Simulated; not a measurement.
## Notes on ScCuO₂

```
Cu Sc O
1.0
     3.25001    0.00000    0.00000
    -1.62500    2.81459    0.00000
     0.00000    0.00000   11.45853
Cu Sc O
2 2 4
Direct
  0.33330 0.66670 0.25000
  0.66660 0.33330 0.75000
  0.00000 0.00000 0.00000
  0.00000 0.00000 0.50000
  0.33330 0.66670 0.08994
  0.66660 0.33330 0.58994
  0.33330 0.66670 0.41006
  0.66670 0.33340 0.91006
```

Single point with PBE, no spin polarisation. Cutoff 420 eV, PAW datasets, 9×9×3 Γ-centred k mesh, fermi-dirac filling (width 0.1 eV).

(1) How is the charge shared?

(2) Is the cell too large or too small?

(3) Which orbitals make up the band edges?

(4) Where is the largest force?

(5) What is the band gap?

Origin: a database entry at a rescaled volume.

Answers

(1) Bader charges in e: Sc +2.03, Cu +0.55, O -1.29. In the mean Sc gives up most and O takes most.

(2) The pressure is -1.0 GPa (compression positive), so with the atoms held at these fractions the cell would first shrink.

(3) Within 0.7 eV of the edges, the states project mainly on Cu d (76 %) and O p (17 %) below the gap and on Sc d (54 %) and Cu s (14 %) above it.

(4) The largest is on O5 (and as large on other atoms): 0.25 eV/Å, components (0.00, 0.00, -0.25). It makes 180° with the line to a nearest neighbour, Cu1 at 1.83 Å, pointing away from it.

(5) The gap is 2.33 eV, direct at the points sampled.

Time and hardware: the run behind this (8 atoms in its input) took 69 s of wall time on one thread (processor not recorded). The program was a development build.
